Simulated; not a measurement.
Input

```yaml
crystal:
  lattice:
    - [-2.7925, 2.7925, 2.7925]
    - [2.7925, -2.7925, 2.7925]
    - [2.7925, 2.7925, -2.7925]
  atoms:
    - { symbol: Rb, position: [0.0, 0.0, 0.0] }
hamiltonian:
  xc: lda
  pseudopotentials:
    kind: paw
    paw:
      Rb: "pseudopotentials/Rb.paw"
basis:
  ecutwfc: 420
  fft_grid_basis: typed
kpoints:
  mp_grid: { grid: [8, 8, 8], shift: [0, 0, 0] }
magnetization:
  spin_polarized: false
scf:
  occupations: { method: fermi_dirac, width: 0.1 }
relax:
  max_steps: 60
  f_tol: 0.01
  cell: {}
```

Terminal output

```
Warning: the record states the generating functional pbe (its physics header spells it `PBE`), which answers neither for hamiltonian.xc's functional nor for the lda family's — results may be inconsistent (PPs are generated against a specific XC)
Engine: dft, x86_64-unknown-linux-gnu
Pseudopotentials: kind: paw
Pseudopotential: Rb, paw, valence charge 9, recommended cutoff 420 eV (normal) 
Functional definition: SPW92
  exchange = slater_x
  correlation = pw_c
Crystal: 1 atoms, lattice volume = 87.104 Å³
Basis set: ecut = 420 eV, 1721 PW (Γ)
Bands: 9, of which v1, the nominal top of the filled ones, is band 5 counted from 1 (4 counted from 0)
Symmetry: 48 space group operations
Space group: Im-3m (ITA 229), of the structure as read, at distance tolerance 4.4e-5 Å
k-points: 29 of 512
Non-local potential: Rb, projectors of the file, l = 0: 3, l = 1: 2, l = 2: 2
PAW form: soft (Blöchl's): semilocal exchange-correlation on the pseudo side does not see the compensation charge
PAW frozen core: Rb, regenerated for the run's functional, and the local potential with it (the file was generated under x = pbe(κ = 0.804, μ = 0.2195149727645171), c = pbe(β = 0.06672455060314922))
PAW one-centre angular grid: Rb, 110 points (default); XC on 64 Gauss nodes
Initial density: superposition of atomic densities (neutral atoms: chi_scale 0, normalization atom), corrected by the library's trained network
Initial wavefunctions: pseudopotential atomic-orbital guess
Functional: x = slater, c = lda
SCF iter   1: F=—  HF=-3170.758038 eV  |F-HF|=—  |Δ(HF+E_count)|=         —  Δρ=2.67e-3  dr2=2.48e-3  ethr=1.77e-3  ⟨swp⟩=7.0  Hψ=2148  notcnv=0
SCF iter   2: F=—  HF=-3170.758197 eV  |F-HF|=—  |Δ(HF+E_count)|=   1.59e-4  Δρ=1.39e-3  dr2=7.24e-4  ethr=2.75e-5  ⟨swp⟩=2.0  Hψ=573  notcnv=0
SCF iter   3: F=—  HF=-3170.758254 eV  |F-HF|=—  |Δ(HF+E_count)|=   5.71e-5  Δρ=1.60e-4  dr2=3.07e-5  ethr=8.05e-6  ⟨swp⟩=2.1  Hψ=396  notcnv=0
SCF iter   4: F=—  HF=-3170.758272 eV  |F-HF|=—  |Δ(HF+E_count)|=   1.84e-5  Δρ=8.62e-5  dr2=6.75e-6  ethr=3.41e-7  ⟨swp⟩=2.0  Hψ=393  notcnv=0
SCF iter   5: F=—  HF=-3170.758273 eV  |F-HF|=—  |Δ(HF+E_count)|=   1.31e-6  Δρ=3.22e-5  dr2=1.63e-6  ethr=7.50e-8  ⟨swp⟩=1.9  Hψ=353  notcnv=0
SCF iter   6: F=-3170.758274 eV  HF=-3170.758274 eV  |F-HF|=3.63e-8  |Δ(HF+E_count)|=   1.49e-7  Δρ=5.54e-6  dr2=6.95e-8  ethr=1.11e-9  ⟨swp⟩=3.1  Hψ=1009  notcnv=0
SCF 1 converged in 6 iterations: F = -3170.758274 eV  dr2 = 6.95e-8
relax step   1: F+E_penalty+E_count = -3170.75827354 eV  Δ(F+E_penalty+E_count) = +0.000e0 eV  max|allowed force component| = 0.000e0 eV/Å  Δτ_max = 0.0000 Å  P = -0.320 GPa  Ω = 87.104 Å³  (6 SCF iters, dr2 threshold 1.00e-7 eV, accepted)
Crystal: 1 atoms, lattice volume = 86.220 Å³
...
SCF 4 converged in 4 iterations: F = -3170.768413 eV  dr2 = 3.63e-9
relax step   4: F+E_penalty+E_count = -3170.76841324 eV  Δ(F+E_penalty+E_count) = -2.884e-4 eV  max|allowed force component| = 0.000e0 eV/Å  Δτ_max = 0.0000 Å  P = +0.016 GPa  Ω = 77.510 Å³  energy of the carried Pulay correction = +5.263e-5 eV  (4 SCF iters, dr2 threshold 1.20e-8 eV, accepted)
Initial wavefunctions: pseudopotential atomic-orbital guess (no wavefunctions were taken with the density)
iter 1 solved again at ethr=2.35e-7 eV; its pass at ethr=3.10e-3 eV (dr2=2.12e-5 eV) is discarded
SCF iter   1: F=—  HF=-3170.768373 eV  |F-HF|=—  |Δ(HF+E_count)|=         —  Δρ=3.09e-5  dr2=1.01e-7  ethr=2.35e-7  ⟨swp⟩=3.6  Hψ=3005  notcnv=0
SCF iter   2: F=—  HF=-3170.768375 eV  |F-HF|=—  |Δ(HF+E_count)|=   1.68e-6  Δρ=1.60e-5  dr2=2.68e-8  ethr=1.12e-9  ⟨swp⟩=2.3  Hψ=377  notcnv=0
SCF iter   3: F=—  HF=-3170.768375 eV  |F-HF|=—  |Δ(HF+E_count)|=   6.18e-9  Δρ=7.07e-7  dr2=3.24e-10  ethr=2.98e-10  ⟨swp⟩=2.1  Hψ=353  notcnv=0
SCF iter   4: F=—  HF=-3170.768375 eV  |F-HF|=—  |Δ(HF+E_count)|=  1.86e-10  Δρ=2.05e-7  dr2=3.65e-11  ethr=3.60e-12  ⟨swp⟩=2.2  Hψ=399  notcnv=0
SCF iter   5: F=-3170.768375 eV  HF=-3170.768375 eV  |F-HF|=1.82e-12  |Δ(HF+E_count)|=  7.28e-12  Δρ=6.90e-8  dr2=9.04e-12  ethr=1.00e-12  ⟨swp⟩=5.6  Hψ=938  notcnv=0
SCF 5 converged in 5 iterations: F = -3170.768375 eV  dr2 = 9.04e-12
relax step   5: F+E_penalty+E_count = -3170.76837451 eV  Δ(F+E_penalty+E_count) = +3.873e-5 eV  max|allowed force component| = 0.000e0 eV/Å  Δτ_max = 0.0000 Å  P = +0.015 GPa  Ω = 77.510 Å³  stress off target by 1.51e-2 GPa  SCF on the basis re-selected at this cell (its energy is not comparable with the rows above)  (5 SCF iters)
basis re-selected at this cell: Δ(F+E_penalty+E_count) = +3.873e-5 eV, ΔP = -0.000 GPa vs the last step (what re-selecting the basis moved, of the pressure what is left beyond the Pulay correction that the steps carried, after the strain that the cell walked since its last selection, with what the two solves' SCF thresholds leave and, on support functions, any second-order correction that the steps lacked; it is no measure of the basis error at this ecutwfc). The dense FFT grid was sized anew with the basis: this SCF ran on 32×32×32 points, the steps before it on 36×36×36, so part of this shift can come from that change (see relax.cell in the input reference). This SCF's stress stands 1.51e-2 GPa from its target on what of the cell is left free (relax.cell.stress_tol is 5.00e-2 GPa) and its largest allowed force component is 0.00e0 eV/Å (relax.f_tol is 1.00e-2 eV/Å): within both
SCF converged after 5 iterations
Free energy (F): -3170.768375 eV
Harris-Foulkes:  -3170.768375 eV  (|F-HF|=1.82e-12)
Internal energy: -3170.735351 eV  (E = F + TS)
E sigma→0 (E₀):  -3170.751863 eV
Entropy (-TS):   -0.033023 eV (-33.023 meV/atom)
Fermi energy:    2.432822 eV
--- Per-component energies (eV) ---
  E_band       = -113.690669
  E_kinetic    = 191.209033
  E_local      = -679.303511  (includes V_loc(G=0)·N_el)
  E_nonlocal   = 178.048635
  E_hartree    = 185.366210
  E_xc         = -127.581310
  E_vxc        = -134.445734  (∫ρ·V_xc dr)
  E_paw        = -2523.664287  (= ΣΔE_a)
  E_vpaw       = -39.931469  (= ΣTr[D̂ρ^β])
  E_aug_tail   = -0.000002  (compensation charges beyond the density's cutoff)
  E_ewald      = -395.081379
  E_core_change = 0.271259  (= ΣΔE_core)
  E_smearing   = -0.033023  (= −TS)
  E_closure    = 0.000000  (closes the sum)
  Σ components = -3170.768375   (vs F -3170.768375, Δ=0.00e0)
--- Forces (eV/Å), atoms counted from 1 ---
  atom   1  Rb    -0.00000000    -0.00000000    -0.00000000
  max |Σ_I F_I| component: 6.57e-32 eV/Å
--- Stress (GPa, compression-positive) ---
        0.015146      -0.000000      -0.000000
       -0.000000       0.015146      -0.000000
        0.000000       0.000000       0.015146
  P = ⅓ Tr σ = 0.0151 GPa (0.151 kbar)
--- Relaxed structure (4 steps of the walk, 4 accepted, 1 SCFs on fresh bases) ---
  F+E_penalty+E_count = -3170.76837451 eV   max|allowed force component| = 0.000e0 eV/Å   (the final SCF, on the basis selected at the relaxed cell)
  cell:  # Å, volume = 77.5105 Å³
    - [-2.6859639628241743, 2.6859639628241743, 2.6859639628241743]
    - [2.6859639628241743, -2.6859639628241743, 2.6859639628241743]
    - [2.6859639628241743, 2.6859639628241743, -2.6859639628241743]
  atoms:
    - { symbol: Rb, position: [0.0, 0.0, 0.0] }
```

Run time: a run of the calculation behind this took 1.4 s on 4 threads (processor not recorded). The program was a development build.
